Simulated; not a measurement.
# CuO (Cccm): further runs

The runs below take CuO through band structure, single point, equation of state, with LDA, r2SCAN.

Program: an electronic-structure code. These are calculated values, not measurements. Logs are shortened: lines on timing, memory, paths and dates and some standing lists are left out, and cuts for length are marked.

## (1) Starting point

It takes space group Cccm (No. 66, orthorhombic). Conventional cell: a = 3.982 Å, b = 4.307 Å, c = 5.156 Å, α = 90.00°, β = 90.00°, γ = 90.00°. Cu (site symmetry 2/m) has 4 O at 1.95 Å as nearest neighbours. O (site symmetry 222) is surrounded by 4 Cu at 1.95 Å.

Measurements of this composition are mostly on another form, of space group No. 15.

## (2) Band structure, LDA

The input, input.yaml:

```yaml
crystal:
  lattice:
    - [1.990968, -2.15355, 0.0]
    - [1.990968, 2.15355, 0.0]
    - [0.0, 0.0, 5.155928]
  atoms:
    - { symbol: Cu, position: [0.5, 0.0, 0.0] }
    - { symbol: Cu, position: [0.0, 0.5, 0.5] }
    - { symbol: O, position: [0.5, 0.5, 0.25] }
    - { symbol: O, position: [0.5, 0.5, 0.75] }
hamiltonian:
  xc: lda
  pseudopotentials: { kind: paw }
kpoints:
  mp_grid: { grid: [9, 9, 5] }
  band_path:
    path:
      - [[0.0, 0.0, 0.0], [0.463677429, 0.463677429, 0.0], [0.0, 0.5, 0.0], [0.0, 0.5, 0.5], [0.463677429, 0.463677429, 0.5], [0.0, 0.0, 0.5], [0.0, 0.0, 0.0], [-0.5, 0.5, 0.0], [-0.463677429, 0.536322571, 0.0], [-0.463677429, 0.536322571, 0.5], [-0.5, 0.5, 0.5], [-0.5, 0.5, 0.0]]
      - [[0.0, 0.0, 0.5], [-0.5, 0.5, 0.5]]
    npoints: 14
scf:
  occupations: { method: fermi_dirac, width: 0.05 }
  n_extra_bands: 10
output:
  forces: true
  stress: true
  eigenvalues: true
  fatbands: true
```

Potentials or basis: built-in PAW.

Run with:

```sh
$ dft run input.yaml --threads 2 --pin off --max-ram 5632MiB --backend cpu --events-out ev --progress --plain --runs-dir out
```

The log of the run:

```text
Warning: RAYON_NUM_THREADS=2 ignored (pool sized by the plan → 2); use --threads N
scf.n_extra_bands = 10 over 25 filled bands (N_el = 50.0): the run solves 35 bands
Engine: dft, x86_64-unknown-linux-gnu
Pseudopotentials: kind: paw
Pseudopotential: Cu, paw, valence charge 19, recommended cutoff 420 eV (normal), Cu.paw
Pseudopotential: O, paw, valence charge 6, recommended cutoff 420 eV (normal), O.paw
Functional definition: SPW92
  exchange = slater_x
  correlation = pw_c
Crystal: 4 atoms, lattice volume = 44.214 Å³
Basis set: ecut = 420 eV, 841 PW (Γ)
Bands: 35, of which v1, the nominal top of the filled ones, is band 25 counted from 1 (24 counted from 0)
Symmetry: 8 space group operations
Space group: Cccm (ITA 66), of the structure as read, at distance tolerance 3.5e-5 Å
k-points: 75 of 405
Non-local potential: Cu, projectors of the file, l = 0: 3, l = 1: 2, l = 2: 3, l = 3: 1
Non-local potential: O, projectors of the file, l = 0: 2, l = 1: 2, l = 2: 1
PAW form: soft (Blöchl's): semilocal exchange-correlation on the pseudo side does not see the compensation charge
PAW frozen core: Cu, regenerated for the run's functional, and the local potential with it (the file was generated under x = pbe(κ = 0.804, μ = 0.2195149727645171), c = pbe(β = 0.06672455060314922))
PAW frozen core: O, regenerated for the run's functional, and the local potential with it (the file was generated under x = pbe(κ = 0.804, μ = 0.2195149727645171), c = pbe(β = 0.06672455060314922))
PAW one-centre angular grid: Cu, 590 points (default); XC on 64 Gauss nodes
PAW one-centre angular grid: O, 110 points (default); XC on 64 Gauss nodes
Initial density: superposition of atomic densities (neutral atoms: chi_scale 0, normalization atom), corrected by the library's trained network
Initial wavefunctions: pseudopotential atomic-orbital guess
Functional: x = slater, c = lda
SCF iter   1: F=—  HF=-14219.261001 eV  |F-HF|=—  |Δ(HF+E_count)|=         —  Δρ=2.32e-2  dr2=1.63e-1  ethr=1.77e-3  ⟨swp⟩=5.3  Hψ=9964  notcnv=0  defer=14
preconditioner: auto → LDOS  [metal: Δε(μ)=0.033 eV  Ē_g=15.046 eV  σ=0.050 eV  W_gap=0.16  n_scr=16 (ndim 8)  ℏωp=32.6 eV  f_vac=0.043  D(μ)=2.19/eV (n_scr^D=18)  β→1.0]
SCF iter   2: F=—  HF=-14219.320839 eV  |F-HF|=—  |Δ(HF+E_count)|=   5.98e-2  Δρ=3.68e-2  dr2=3.13e-1  ethr=3.27e-4  ⟨swp⟩=2.5  Hψ=5721  notcnv=0  defer=217  recentre
SCF iter   3: F=—  HF=-14219.212584 eV  |F-HF|=—  |Δ(HF+E_count)|=   1.08e-1  Δρ=5.04e-3  dr2=9.94e-3  ethr=3.27e-4  ⟨swp⟩=2.3  Hψ=4691  notcnv=0  defer=217
SCF iter   4: F=—  HF=-14219.210177 eV  |F-HF|=—  |Δ(HF+E_count)|=   2.41e-3  Δρ=2.18e-3  dr2=1.41e-3  ethr=1.99e-5  ⟨swp⟩=2.8  Hψ=4546  notcnv=0  defer=217
SCF iter   5: F=—  HF=-14219.209936 eV  |F-HF|=—  |Δ(HF+E_count)|=   2.42e-4  Δρ=6.06e-4  dr2=1.00e-4  ethr=2.81e-6  ⟨swp⟩=1.4  Hψ=2656  notcnv=0  defer=217
SCF iter   6: F=—  HF=-14219.209917 eV  |F-HF|=—  |Δ(HF+E_count)|=   1.87e-5  Δρ=3.20e-5  dr2=2.18e-7  ethr=2.01e-7  ⟨swp⟩=2.0  Hψ=2992  notcnv=0  defer=217
SCF iter   7: F=—  HF=-14219.209919 eV  |F-HF|=—  |Δ(HF+E_count)|=   1.58e-6  Δρ=6.42e-6  dr2=1.20e-8  ethr=2.00e-10  ⟨swp⟩=8.0  Hψ=12890  notcnv=0
SCF iter   8: F=-14219.209919 eV  HF=-14219.209919 eV  |F-HF|=1.40e-10  |Δ(HF+E_count)|=   2.09e-9  Δρ=6.85e-7  dr2=9.11e-11  ethr=2.39e-11  ⟨swp⟩=2.0  Hψ=7171  notcnv=0
SCF 1 converged in 8 iterations: F = -14219.209919 eV  dr2 = 9.11e-11
NSCF: frozen V_eff on 170 k-points
SCF converged after 8 iterations
Free energy (F): -14219.209919 eV
Harris-Foulkes:  -14219.209919 eV  (|F-HF|=1.40e-10)
Internal energy: -14219.190600 eV  (E = F + TS)
E sigma→0 (E₀):  -14219.200259 eV
Entropy (-TS):   -0.019319 eV (-4.830 meV/atom)
Fermi energy:    10.405848 eV
--- Per-component energies (eV) ---
  E_band       = -938.954852
  E_kinetic    = 939.096466
  E_local      = -10140.847076  (includes V_loc(G=0)·N_el)
  E_nonlocal   = 887.111206
  E_hartree    = 4377.767469
  E_xc         = -319.460655
  E_vxc        = -412.668661  (∫ρ·V_xc dr)
  E_paw        = -3475.052904  (= ΣΔE_a)
  E_vpaw       = -967.188414  (= ΣTr[D̂ρ^β])
  E_aug_tail   = 0.005546  (compensation charges beyond the density's cutoff)
  E_ewald      = -6488.903815
  E_core_change = 1.093163  (= ΣΔE_core)
  E_smearing   = -0.019319  (= −TS)
  E_closure    = -0.000000  (closes the sum)
  Σ components = -14219.209919   (vs F -14219.209919, Δ=0.00e0)
--- Forces (eV/Å), atoms counted from 1 ---
  atom   1  Cu    -0.00000000     0.00000000    -0.00000000
  atom   2  Cu     0.00000000     0.00000000     0.00000000
  atom   3  O      0.00000000     0.00000000    -0.00000000
  atom   4  O      0.00000000     0.00000000     0.00000000
  max |Σ_I F_I| component: 2.52e-29 eV/Å
--- Stress (GPa, compression-positive) ---
       -9.653227      -0.000000       0.000000
       -0.000000     -11.960046      -0.000000
        0.000000      -0.000000     -14.994917
  P = ⅓ Tr σ = -12.2027 GPa (-122.027 kbar)
--- Band table (eV; the first three rows and the last of 75) ---
  k-point 0: bands = ["-101.4266", "-101.4262", "-59.3657", "-59.3654", "-59.3267", "-59.3208", "-59.0250", "-59.0246", "-9.1090", "-7.7359", "2.2298", "4.8897", "5.0540", "6.6928", "6.9869", "6.9956", "7.1382", "7.4456", "7.9202", "8.0180", "8.0769", "8.0815", "8.1516", "8.5511", "11.0145", "11.1970", "11.8184", "16.4458", "17.6107", "23.5704", "24.6740", "24.7850", "25.0280", "25.6217", "26.1425"]
  k-point 1: bands = ["-101.4266", "-101.4263", "-59.3657", "-59.3655", "-59.3261", "-59.3214", "-59.0250", "-59.0247", "-8.9999", "-7.8964", "2.6249", "4.9155", "5.0514", "6.5129", "6.8083", "6.8108", "6.8932", "7.1374", "8.0329", "8.0900", "8.1432", "8.3151", "8.3896", "8.4568", "10.8541", "11.0191", "12.3339", "15.5230", "18.8641", "23.6934", "24.4164", "24.8873", "24.9328", "25.6705", "25.7560"]
  k-point 2: bands = ["-101.4265", "-101.4264", "-59.3656", "-59.3655", "-59.3247", "-59.3228", "-59.0249", "-59.0248", "-8.6968", "-8.2796", "3.6866", "4.9770", "5.0313", "5.1288", "6.5997", "6.6050", "6.9771", "7.1003", "8.1040", "8.1138", "8.1229", "8.2597", "8.7921", "8.8433", "10.5599", "10.6432", "13.3431", "14.4080", "20.8338", "22.8731", "24.0865", "24.8117", "25.2059", "25.2470", "25.8841"]
  k-point 74: bands = ["-101.4253", "-101.4253", "-59.3773", "-59.3764", "-59.3219", "-59.3214", "-59.0338", "-59.0333", "-7.7873", "-7.6303", "4.1422", "4.5237", "4.5851", "4.9611", "5.0667", "5.2671", "7.4582", "7.7007", "8.0968", "8.1232", "8.4237", "8.4359", "8.9958", "9.0378", "9.5870", "10.3408", "13.9051", "15.0879", "20.2168", "20.4747", "21.9101", "22.3558", "24.8095", "25.0667", "26.4973"]
```

Wall time 8 s (2 threads of Intel Xeon Platinum 8259CL at 2.50GHz (Skylake/Cascade Lake), shared host); peak memory 0.43 GiB.

What came out:

| Item | Value |
| --- | --- |
| Free energy | -14219.2099 eV |
| Pressure | -12.2 GPa |
| Band gap on the k mesh | none (metal or under the smearing width) |

Stress tensor (GPa, compression positive):
```
 -9.65   0.00   0.00
  0.00 -11.96   0.00
  0.00   0.00 -14.99
```

Levels at the corners of the path, in eV from the Fermi level:
```csv
point,band 21,band 22,band 23,band 24,band 25,band 26,band 27,band 28,band 29,band 30
Γ,-2.33,-2.32,-2.25,-1.85,0.61,0.79,1.41,6.04,7.20,13.16
X,-2.29,-2.28,-1.57,-1.20,-1.18,1.13,2.25,6.90,9.03,10.34
S,-2.21,-1.83,-1.52,-1.46,0.24,0.48,3.56,5.85,6.31,10.89
R,-2.31,-2.29,-1.96,-1.78,-0.13,0.70,4.24,5.82,8.05,8.58
A,-1.88,-1.88,-1.39,-1.39,-0.48,-0.48,4.01,4.01,9.94,9.94
Z,-2.23,-2.23,-1.50,-1.50,0.13,0.13,3.47,3.47,11.47,11.47
Γ,-2.33,-2.32,-2.25,-1.85,0.61,0.79,1.41,6.04,7.20,13.16
Y,-2.31,-2.28,-1.60,-1.17,-1.11,1.15,2.09,7.12,9.00,10.17
X1,-2.29,-2.28,-1.57,-1.20,-1.18,1.13,2.25,6.90,9.03,10.34
A1,-1.88,-1.88,-1.39,-1.39,-0.48,-0.48,4.01,4.01,9.94,9.94
T,-1.86,-1.86,-1.36,-1.36,-0.49,-0.49,3.96,3.96,9.92,9.92
Y,-2.31,-2.28,-1.60,-1.17,-1.11,1.15,2.09,7.12,9.00,10.17
Z,-2.23,-2.23,-1.50,-1.50,0.13,0.13,3.47,3.47,11.47,11.47
T,-1.86,-1.86,-1.36,-1.36,-0.49,-0.49,3.96,3.96,9.92,9.92
```

Caveat: the pressure holds a Pulay correction of +0.9 GPa for the finite cutoff; the run has no spin polarisation; semilocal functionals often make such compounds metallic where correlation or magnetic order opens a gap, which also shifts bond lengths; the PAW data sets come from PBE, with cores solved anew for the run's functional, which leaves a small shift of forces and pressure. With open d or f shells a metallic result of LDA can be an artefact of self-interaction; +U or a hybrid may open a gap.

## (3) Single point, LDA, 10.39 Å³/atom (volume scaled by 0.94)

The input, input.yaml:

```yaml
crystal:
  lattice:
    - [1.9503245957, -2.1095876644, 0.0]
    - [1.9503245957, 2.1095876644, 0.0]
    - [0.0, 0.0, 5.0506754463]
  atoms:
    - { symbol: Cu, position: [0.5, 0.0, 0.0] }
    - { symbol: Cu, position: [0.0, 0.5, 0.5] }
    - { symbol: O, position: [0.5, 0.5, 0.25] }
    - { symbol: O, position: [0.5, 0.5, 0.75] }
hamiltonian:
  xc: lda
  pseudopotentials: { kind: paw }
kpoints:
  mp_grid: { grid: [9, 9, 5] }
scf:
  occupations: { method: fermi_dirac, width: 0.05 }
output:
  forces: true
  stress: true
  eigenvalues: true
```

Potentials or basis: built-in PAW.

Run with:

```sh
$ dft run input.yaml --threads 2 --pin off --max-ram 5632MiB --backend cpu --events-out ev --progress --plain --runs-dir out
```

Wall time 2.6 s (2 threads of Intel Xeon Platinum 8259CL at 2.50GHz (Skylake/Cascade Lake), shared host); peak memory 0.39 GiB.

It converged, with:

```
Free energy            : -14219.3359 eV
Pressure               : -2.4 GPa
Band gap on the k mesh : none (metal or under the smearing width)
```

Caveat: the pressure holds a Pulay correction of +0.9 GPa for the finite cutoff; the run has no spin polarisation; semilocal functionals often make such compounds metallic where correlation or magnetic order opens a gap, which also shifts bond lengths; the PAW data sets come from PBE, with cores solved anew for the run's functional, which leaves a small shift of forces and pressure.

[end of part 1 of 2]
